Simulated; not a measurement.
Compressing ScIn₃: a fit and a missing row

ScIn₃, Pm-3m, a = 4.452 Å. The structure is a COD entry; whether it is the stable form wasn't checked. The program: PBEsol, PAW, 420 eV, Γ-centred 10×10×10 mesh on 4 atoms, Gaussian smearing 0.10 eV; no spin polarisation. Symmetry fixes shape and atoms, so the cell is only scaled; pressure is positive in compression.

| V (Å³/atom) | P (GPa) |
| --- | --- |
| 19.409 | ? |
| 20.071 | 7.72 |
| 20.732 | 4.73 |
| 21.394 | 2.18 |
| 22.056 | 0.00 |
| 22.717 | -1.83 |
| 23.379 | -3.37 |
| 24.261 | -5.06 |

Task: Take V0 = 22.056 Å³/atom, fit the third-order Birch–Murnaghan form to the other rows, and predict the missing pressure.

Result: With the Eulerian strain f = ½[(V0/V)^(2/3) − 1] and y = P/[3f(1 + 2f)^(5/2)], the form is the line y = B0 + 1.5 B0 (B0′ − 4) f. Rows (f, y): 0.03245, 67.8; 0.02107, 67.5; 0.01026, 67.3; -0.00975, 65.7; -0.01905, 65.0; -0.03077, 64.2. Means f = 0.0007017, y = 66.250; Σ(Δf)² = 0.003004, ΣΔfΔy = 0.1797; the slope is their ratio. y = 66.21 + 59.81 f GPa, so B0 = 66.2 GPa and B0′ = 4 + 2 × (59.81)/(3 × 66.21) = 4.60. At V = 19.409, f = 0.04448, y = 68.87 and P = 11.37 GPa. The run gave 11.28 GPa, so the fit is 0.09 GPa too high, a small miss on the scale of the series.

Wall times with 4 atoms in the input, where recorded: PBEsol single point (7 runs), 8.3 to 12 s each on one thread of Arm Neoverse V1; PBEsol cell relaxation, 16 s on one thread of Intel Xeon 6975P-C (Granite Rapids). The times give a sense of scale, and aren't a controlled comparison. The hosts were shared with other jobs. The program was a development build.
